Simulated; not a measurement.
# Energy landscape near a BaCd structure

Theory: DFT PBEsol, scalar-relativistic, plane waves, PAW.

Plane waves to 420 eV, a k mesh through Γ of 10×10×10 on the computed 2-atom cell and Gaussian smearing (0.10 eV); no spin polarisation.

Reference cell:

```xyz
2
Lattice="4.2520 0.0000 0.0000 0.0000 4.2520 0.0000 0.0000 0.0000 4.2520" Properties=species:S:1:pos:R:3 pbc="T T T"
Ba    0.0000    0.0000    0.0000
Cd    2.1260    2.1260    2.1260
```

Each variant moves atoms of this cell by the vectors given, if any (Å), and then applies a symmetric strain (tensor components, Cartesian axes). The reference cell isn't relaxed at this level. Energies are per atom at zero smearing, counted from the lowest variant. Pressure is positive in compression.

1. strain (xx yy zz yz xz xy, %) -6.94 0.10 -4.87 -2.13 -0.66 -3.53
2. strain (xx yy zz yz xz xy, %) -2.76 -2.76 -2.76 0.00 0.00 0.00
3. strain (xx yy zz yz xz xy, %) -3.54 -3.54 -3.54 0.00 0.00 0.00
4. strain (xx yy zz yz xz xy, %) 1.26 1.26 1.26 0.00 0.00 0.00
5. no strain; moves: Ba1 (-0.168, -0.134, -0.065)
6. strain (xx yy zz yz xz xy, %) -3.43 -3.43 -3.43 0.00 0.00 0.00

**Question.** Order the variants by energy, lowest first.

**Answer.** 2 (0.0 meV/atom), 6 (2.3 meV/atom), 3 (2.9 meV/atom), 4 (28.5 meV/atom), 5 (30.4 meV/atom), 1 (31.9 meV/atom). Neighbours within 1 meV/atom are level.

**Question.** Order them by pressure, highest first.

**Answer.** 1 (1.45 GPa), 3 (0.89 GPa), 6 (0.80 GPa), 2 (0.27 GPa), 5 (-1.20 GPa), 4 (-2.03 GPa).

Cost: 6 timed runs behind this (PBEsol single point; inputs of 2 atoms) needed 1.9 to 31 s of wall time each (median 2.1 s), on one thread (processor not recorded). Launch command: `dft run input.yaml --threads 1 --pin off --max-ram 1331MiB --backend cpu --events-out ev --progress --plain --runs-dir out`. The program was a development build.
